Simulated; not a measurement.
# CrWN2 (R3m): a series of runs

Runs on CrWN2. Level: PBEsol. Tasks: single point.

Program: an electronic-structure code. These are calculated values, not measurements. Logs are shortened: lines on timing, memory, paths and dates and some standing lists are left out, and cuts for length are marked.

### 1 The structure

It takes space group R3m (No. 160, trigonal). The conventional cell has a = 2.857 Å, b = 2.857 Å, c = 15.989 Å, α = 90.00°, β = 90.00°, γ = 120.00°. W (site symmetry 3m) has 6 N at 2.13 to 2.14 Å as nearest neighbours. Around Cr (site symmetry 3m) lie 6 N at 2.11 Å. N (site symmetry 3m) has 3 Cr at 2.11 Å and 3 W at 2.13 Å as nearest neighbours. Around N (site symmetry 3m) lie 3 Cr at 2.11 Å and 3 W at 2.14 Å.

The cell comes from a database or a generator and needn't be the stable form of this composition.

### 2 Single point, PBEsol, collinear spin, ferromagnetic start

Contents of input.yaml:

```yaml
crystal:
  lattice:
    - [1.4284568561, 0.8247199504, 5.3295469576]
    - [-1.4284568561, 0.8247199504, 5.3295469576]
    - [0.0, -1.6494399008, 5.3295469576]
  atoms:
    - { symbol: W, position: [0.001612, 0.001612, 0.001612] }
    - { symbol: Cr, position: [0.167906, 0.167906, 0.167906], spin: 4.5 }
    - { symbol: "N", position: [0.752632, 0.752632, 0.752632] }
    - { symbol: "N", position: [0.583049, 0.583049, 0.583049] }
hamiltonian:
  xc: pbesol
  pseudopotentials: { kind: paw }
magnetization:
  spin_polarized: true
  initial_magnetization: 4.5
  spin_locking: { lock_magnetization: hard }
kpoints:
  mp_grid: { grid: [9, 9, 9] }
scf:
  occupations: { method: fermi_dirac, width: 0.05 }
  lower_state_search: "off"
output:
  forces: true
  stress: true
  eigenvalues: true
  write_density: true
  write_potential: true
  elf: true
  volumetric_format: npy
```

Potentials or basis: built-in PAW.

On the command line:

```sh
dft run input.yaml --threads 2 --pin off --max-ram 5632MiB --backend cpu --events-out ev --progress --plain --runs-dir out
```

Output:

```text
Warning: output.stress: scf.convergence.dr2_threshold = 1e-7 eV (the SCF's general default) is looser than the 4e-10 eV advised for a printed stress (1e-10 eV for each atom of the cell: 4). What an SCF threshold leaves in a stress goes as its square root, and in the free energy as the threshold itself, and one threshold admits the most on a small cell: of the crystals measured, under no hybrid functional and no lock of the moments, on runs that ended without the residual-converged pass, on stresses that held no estimate of that error, the worst erred by over 100 MPa in a component at 1e-7 eV an atom and by under 5 at 1e-10. Set scf.convergence.dr2_threshold to 4e-10 eV or tighter. The threshold is an SCF's pass mark: one that does not reach it within its budget of iterations ends unconverged, or closes short of it on a stop that the run arms, and scf.convergence.dr2_threshold's page says what that costs each kind of run
Warning: RAYON_NUM_THREADS=2 ignored (pool sized by the plan → 2); use --threads N
basis.fft_grid_basis auto: the FFT boxes are laid along the combinations [[1, -1, 0], [0, 1, 0], [0, -1, 1]] of the cell's own vectors, 2.857, 5.579 and 2.857 Å long. The dense box has 20×40×20 points. Along the cell's own vectors, as sized, it would have 40×40×40, 4.00 times as many. Of the 6 symmetry operations that the crystal satisfies within crystal.symmetry.tolerance (time reversal apart; of a slab, those that keep its plane) the dense box along the cell's own vectors carries 6, and the one as laid loses 4 of those. basis.fft_grid_basis: typed keeps the cell's own vectors: state it where this run's energies or levels are differenced outside the engine with another run's, or held beside a run that keeps those vectors. Those combinations have planes normal to reciprocal vector 3, as the cell's own vectors have. Each planar average written beside output.write_density, output.write_potential has a row for each plane of the box: 20. The volumetric files lie along those combinations, not along the cell's own vectors: a cube or XSF file states them, and fields.json those of NumPy files.
Engine: dft, x86_64-unknown-linux-gnu
Pseudopotentials: kind: paw
Pseudopotential: W, paw, valence charge 14, recommended cutoff 420 eV (normal), W.paw
Pseudopotential: Cr, paw, valence charge 14, recommended cutoff 420 eV (normal), Cr.paw
Pseudopotential: N, paw, valence charge 5, recommended cutoff 420 eV (normal), N.paw
Functional definition: PBEsol
  exchange = pbesol_x
  correlation = pbesol_c
Crystal: 4 atoms, lattice volume = 37.672 Å³
Basis set: ecut = 420 eV, 749 PW (Γ), FFT grids on a1−a2, a2, −a2+a3, exchange–correlation on 40×80×40 points (8 copies of the dense FFT grid, shifted against one another)
Bands: 26, of which v1, the nominal top of the filled ones, is band 19 counted from 1 (18 counted from 0)
Symmetry: 6 space group operations
Space group: R3m (ITA 160), of the structure as read, at distance tolerance 3.4e-5 Å
Magnetic group: BNS 160.65 (UNI 1295), of the structure as read, at distance tolerance 3.4e-5 Å
k-points: 85 of 729 (time reversal used)
Non-local potential: W, projectors of the file, l = 0: 3, l = 1: 2, l = 2: 2, l = 3: 1
Non-local potential: Cr, projectors of the file, l = 0: 3, l = 1: 2, l = 2: 3, l = 3: 1
Non-local potential: N, projectors of the file, l = 0: 2, l = 1: 2, l = 2: 1
PAW form: soft (Blöchl's): semilocal exchange-correlation on the pseudo side does not see the compensation charge
PAW frozen core: W, regenerated for the run's functional, and the local potential with it (the file was generated under x = pbe(κ = 0.804, μ = 0.2195149727645171), c = pbe(β = 0.06672455060314922))
PAW frozen core: Cr, regenerated for the run's functional, and the local potential with it (the file was generated under x = pbe(κ = 0.804, μ = 0.2195149727645171), c = pbe(β = 0.06672455060314922))
PAW frozen core: N, regenerated for the run's functional, and the local potential with it (the file was generated under x = pbe(κ = 0.804, μ = 0.2195149727645171), c = pbe(β = 0.06672455060314922))
PAW one-centre angular grid: W, 590 points (default); XC on 64 Gauss nodes
PAW one-centre angular grid: Cr, 590 points (default); XC on 64 Gauss nodes
PAW one-centre angular grid: N, 110 points (default); XC on 64 Gauss nodes
Initial density: superposition of atomic densities (chi_scale 0.1, normalization cell, long waves kept (reshape's long-wave potential 0.35 eV rms))
Starting moments: Σ|m| = 4.5 μB on 1 of 4 sites
Initial wavefunctions: pseudopotential atomic-orbital guess
Functional: x = pbesol(κ = 0.804, μ = 0.12345679012345678), c = pbesol(β = 0.046)
SCF iter   1: F=—  HF=-14367.667566 eV  |F-HF|=—  |Δ(HF+E_count)|=         —  Δρ=1.35e-1 (↑8.14e-2 ↓1.35e-1)  dr2=4.26e1  dr2_m=6.51e-1  M=4.500 μB ∫|m|=4.500 μB  β_m=0.30  ethr=3.10e-3  ⟨swp⟩=5.8  Hψ=17192  notcnv=0
preconditioner: auto → Kerker (q_TF=auto, 2.732 Å⁻¹)  [metal: Δε(μ)=0.010 eV  Ē_g=10.615 eV  σ=0.050 eV  W_gap=0.05  n_scr=16 (ndim 8)  ℏωp=28.4 eV  f_vac=0.000  D(μ)=1.82/eV (n_scr^D=16)]
spin=Collinear: Kerker preconditioning applied to the charge; magnetization (m = ρ↑ − ρ↓) channel mixes plain (no charge-response kernel on spin).
SCF iter   2: F=—  HF=-14363.990481 eV  |F-HF|=—  |Δ(HF+E_count)|=    3.68e0  Δρ=7.19e-2 (↑6.15e-2 ↓7.19e-2)  dr2=7.66e0  dr2_m=9.95e-1  M=4.500 μB ∫|m|=4.500 μB  β_m=0.39  ethr=3.10e-3  ⟨swp⟩=2.9  Hψ=10109  notcnv=0  defer=141
SCF iter   3: F=—  HF=-14363.313958 eV  |F-HF|=—  |Δ(HF+E_count)|=   6.77e-1  Δρ=3.67e-2 (↑3.27e-2 ↓3.67e-2)  dr2=1.36e0  dr2_m=3.07e-1  M=4.500 μB ∫|m|=4.500 μB  β_m=0.49  ethr=3.10e-3  ⟨swp⟩=2.6  Hψ=7913  notcnv=0  defer=136
SCF iter   4: F=—  HF=-14363.284966 eV  |F-HF|=—  |Δ(HF+E_count)|=   2.90e-2  Δρ=2.55e-2 (↑2.55e-2 ↓7.16e-3)  dr2=1.84e-1  dr2_m=6.93e-2  M=4.500 μB ∫|m|=4.500 μB  β_m=0.60  ethr=3.10e-3  ⟨swp⟩=2.2  Hψ=6551  notcnv=0  defer=141
SCF iter   5: F=—  HF=-14363.260742 eV  |F-HF|=—  |Δ(HF+E_count)|=   2.42e-2  Δρ=3.81e-3 (↑2.45e-3 ↓3.81e-3)  dr2=9.97e-3  dr2_m=1.43e-3  M=4.500 μB ∫|m|=4.500 μB  β_m=0.68  ethr=4.84e-4  ⟨swp⟩=2.7  Hψ=8706  notcnv=0  defer=142
SCF iter   6: F=—  HF=-14363.259780 eV  |F-HF|=—  |Δ(HF+E_count)|=   9.61e-4  Δρ=2.30e-3 (↑2.30e-3 ↓1.23e-3)  dr2=8.19e-3  dr2_m=4.27e-4  M=4.500 μB ∫|m|=4.501 μB  β_m=0.84  ethr=2.62e-5  ⟨swp⟩=2.3  Hψ=6885  notcnv=0  defer=142
SCF iter   7: F=—  HF=-14363.258790 eV  |F-HF|=—  |Δ(HF+E_count)|=   9.90e-4  Δρ=1.17e-3 (↑1.17e-3 ↓4.14e-4)  dr2=1.87e-3  dr2_m=7.10e-5  M=4.500 μB ∫|m|=4.501 μB  β_m=0.86  ethr=2.16e-5  ⟨swp⟩=2.4  Hψ=5933  notcnv=0  defer=142
SCF iter   8: F=—  HF=-14363.258604 eV  |F-HF|=—  |Δ(HF+E_count)|=   1.86e-4  Δρ=3.67e-4 (↑3.67e-4 ↓1.42e-4)  dr2=6.88e-5  dr2_m=1.49e-5  M=4.500 μB ∫|m|=4.501 μB  β_m=0.93  ethr=4.92e-6  ⟨swp⟩=1.4  Hψ=4382  notcnv=0  defer=142
SCF iter   9: F=—  HF=-14363.258597 eV  |F-HF|=—  |Δ(HF+E_count)|=   7.06e-6  Δρ=1.03e-4 (↑1.03e-4 ↓6.22e-5)  dr2=5.25e-6  dr2_m=1.33e-6  M=4.500 μB ∫|m|=4.501 μB  β_m=0.90  ethr=1.81e-7  ⟨swp⟩=2.3  Hψ=5857  notcnv=0  defer=142
SCF iter  10: F=—  HF=-14363.258597 eV  |F-HF|=—  |Δ(HF+E_count)|=   2.43e-7  Δρ=3.61e-5 (↑3.61e-5 ↓1.53e-5)  dr2=1.42e-6  dr2_m=7.13e-8  M=4.500 μB ∫|m|=4.501 μB  β_m=0.92  ethr=1.38e-8  ⟨swp⟩=2.0  Hψ=6058  notcnv=0  defer=142
SCF iter  11: F=—  HF=-14363.258597 eV  |F-HF|=—  |Δ(HF+E_count)|=   2.49e-8  Δρ=3.03e-5 (↑3.03e-5 ↓9.13e-6)  dr2=7.69e-7  dr2_m=4.92e-8  M=4.500 μB ∫|m|=4.501 μB  β_m=0.82  ethr=3.74e-9  ⟨swp⟩=1.0  Hψ=4278  notcnv=0  defer=142
SCF iter  12: F=-14363.258597 eV  HF=-14363.258597 eV  |F-HF|=7.29e-10  |Δ(HF+E_count)|=   8.14e-8  Δρ=1.37e-6 (↑1.33e-6 ↓1.37e-6)  dr2=1.97e-9  dr2_m=2.67e-10  M=4.500 μB ∫|m|=4.501 μB  ethr=2.63e-10  ⟨swp⟩=10.1  Hψ=27220  notcnv=0
the search or the solves at the SCF's close seem to have found levels that the self-consistency loop had missed (the run counts 2). By its estimate they hold under 1e-12 electrons; where the run keeps them, the occupations were computed again with them
SCF 1 converged in 12 iterations: F = -14363.258597 eV  dr2 = 1.97e-9
SCF converged after 12 iterations
Stability checked in part: among states of this total moment the steps that led to this state did not find it unstable. No probe was made; neither looks for a lower state of another moment (fixed_total_moment; see scf.lower_state_search)
Magnetization: 4.5000 μB (21.2500 up, 16.7500 down)
Absolute magnetization: 4.5006 μB (∫|ρ↑−ρ↓|, with the PAW one-centre terms)
Spin contamination: 0.0162 ħ² per cell (⟨S²⟩ above its minimum at these occupations)
Per-site moments (μB) at R_I (Å): [(0.4116180167376894, 0.8788893671408858), (2.8923702070623016, 0.868367111100716), (0.07798597538386462, 0.868904213185997), (0.13250295436390577, 0.868367111100716)]
Free energy (F): -14363.258597 eV
Harris-Foulkes:  -14363.258597 eV  (|F-HF|=7.29e-10)
Internal energy: -14363.244013 eV  (E = F + TS)
E sigma→0 (E₀):  -14363.251305 eV
Entropy (-TS):   -0.014583 eV (-3.646 meV/atom)
Fermi energy:    19.792862 (↑ 21.534871, ↓ 18.050854) eV
--- Per-component energies (eV) ---
  E_band       = -160.419885
  E_kinetic    = 1063.314596
  E_local      = -2111.276423  (includes V_loc(G=0)·N_el)
  E_nonlocal   = 181.332297
  E_hartree    = 843.906475
  E_xc         = -524.502997
  E_vxc        = -570.403634  (∫ρ·V_xc dr)
  E_paw        = -9853.281681  (= ΣΔE_a)
  E_vpaw       = -411.199700  (= ΣTr[D̂ρ^β])
  E_aug_tail   = 0.000439  (compensation charges beyond the density's cutoff)
  E_ewald      = -3963.174708
  E_core_change = 0.437989  (= ΣΔE_core)
  E_smearing   = -0.014583  (= −TS)
  E_closure    = 0.000000  (closes the sum)
  Σ components = -14363.258597   (vs F -14363.258597, Δ=0.00e0)
--- Forces (eV/Å), atoms counted from 1 ---
  atom   1  W      0.00000000    -0.00000000    -0.69696316
  atom   2  Cr     0.00000000     0.00000000     0.62330151
  atom   3  N      0.00000000    -0.00000000    -0.87500027
  atom   4  N      0.00000000     0.00000000     0.94863334
  max |Σ_I F_I| component: 2.86e-5 eV/Å
--- Stress (GPa, compression-positive) ---
       17.714034       0.000000       0.000000
        0.000000      17.714034      -0.000000
        0.000000      -0.000000       9.166938
  P = ⅓ Tr σ = 14.8650 GPa (148.650 kbar)
--- Band table (eV; the first three rows and the last of 170) ---
  k-point 0 ↑: bands = ["-55.2003", "-52.0728", "-23.6947", "-23.4691", "-23.4691", "-19.6533", "-19.1279", "-19.1279", "1.6820", "4.4686", "10.0375", "15.0666", "15.0666", "15.1961", "15.1961", "15.9853", "17.1822", "18.9087", "18.9087", "20.1801", "20.1801", "20.6384", "21.5546", "21.5546", "23.4062", "23.4062"]
  k-point 1 ↑: bands = ["-55.1915", "-52.0688", "-23.6882", "-23.5004", "-23.4763", "-19.6321", "-19.2493", "-19.1546", "1.9472", "4.4107", "10.3998", "14.3951", "14.9502", "14.9889", "15.3756", "16.0374", "16.6510", "18.6760", "18.9747", "19.8635", "20.3861", "20.8798", "21.6727", "21.9013", "23.2141", "23.7851"]
  k-point 2 ↑: bands = ["-55.1692", "-52.0586", "-23.6719", "-23.5792", "-23.4945", "-19.5781", "-19.5475", "-19.2216", "2.6490", "4.2716", "11.1947", "13.2562", "14.2144", "14.7938", "15.4808", "15.6368", "16.6019", "18.0864", "19.2775", "19.7444", "20.1170", "21.3814", "22.2703", "22.5460", "23.4825", "24.3858"]
  k-point 84 ↓: bands = ["-54.8844", "-48.6624", "-20.4023", "-20.1183", "-20.0903", "-19.2911", "-18.8192", "-18.7260", "2.8819", "3.7665", "12.5237", "14.1456", "14.4952", "15.1827", "16.4063", "16.4362", "18.4500", "20.2206", "20.9761", "21.7258", "22.1113", "22.2753", "23.2917", "23.6728", "24.4464", "24.9422"]
```

Wall time 6.8 s (2 threads of Intel Xeon 6975P-C (Granite Rapids), shared host); peak memory 0.5 GiB.

What came out:

* Free energy: -14363.2586 eV
* Pressure: 14.9 GPa
* Largest force: 0.949 eV/Å
* Net moment: 4.50 μB per cell
* Absolute moment: 4.50 μB per cell
* Site moments: W +0.41; Cr +2.89; N +0.08, +0.13 μB

Forces in eV/Å, atoms in the order of the input:
```
W    0.000  0.000 -0.697
Cr   0.000  0.000  0.623
N    0.000  0.000 -0.875
N    0.000  0.000  0.949
```

Caveat: the pressure holds a Pulay correction of +0.6 GPa for the finite cutoff; the total moment is fixed, so each spin has its own Fermi level; a cell with one magnetic atom can't hold antiferromagnetic order, which such compounds often take; the PAW data sets come from PBE, with cores solved anew for the run's functional, which leaves a small shift of forces and pressure; the thresholds are loose for stress.

### 3 Single point, PBEsol, collinear spin, ferromagnetic start

Edit input.yaml of step 2 so:

```diff
@@ -7,3 +7,3 @@
     - { symbol: W, position: [0.001612, 0.001612, 0.001612] }
-    - { symbol: Cr, position: [0.167906, 0.167906, 0.167906], spin: 4.5 }
+    - { symbol: Cr, position: [0.167906, 0.167906, 0.167906], spin: 6.0 }
     - { symbol: "N", position: [0.752632, 0.752632, 0.752632] }
@@ -15,3 +15,3 @@
   spin_polarized: true
-  initial_magnetization: 4.5
+  initial_magnetization: 6.0
   spin_locking: { lock_magnetization: hard }
@@ -26,5 +26 @@
   eigenvalues: true
-  write_density: true
-  write_potential: true
-  elf: true
-  volumetric_format: npy
```

Potentials or basis: built-in PAW.

On the command line:

```sh
dft run input.yaml --threads 2 --pin off --max-ram 5632MiB --backend cpu --events-out ev --progress --plain --runs-dir out
```

Wall time 8.1 s (2 threads of Intel Xeon 6975P-C (Granite Rapids), shared host); peak memory 0.52 GiB.

The run converged. Its results:

| Property | Result |
| --- | --- |
| Free energy | -14360.2674 eV |
| Pressure | 35.8 GPa |
| Largest force | 0.802 eV/Å |
| Net moment | 6.00 μB per cell |
| Absolute moment | 6.00 μB per cell |
| Site moments | W +0.93; Cr +3.05; N +0.17, +0.26 μB |

Forces in eV/Å, atoms in the order of the input:
```
W    0.000  0.000 -0.438
Cr   0.000  0.000  0.620
N    0.000  0.000 -0.802
N    0.000  0.000  0.620
```

Stress tensor (GPa, compression positive):
```
37.24  0.00  0.00
 0.00 37.24  0.00
 0.00  0.00 32.99
```

Caveat: the pressure on the cell as given is tens of GPa; the pressure holds a Pulay correction of +0.6 GPa for the finite cutoff; the total moment is fixed, so each spin has its own Fermi level; a cell with one magnetic atom can't hold antiferromagnetic order, which such compounds often take; the PAW data sets come from PBE, with cores solved anew for the run's functional, which leaves a small shift of forces and pressure; the thresholds are loose for stress. Spin-orbit coupling is left out, which matters for the levels of W.
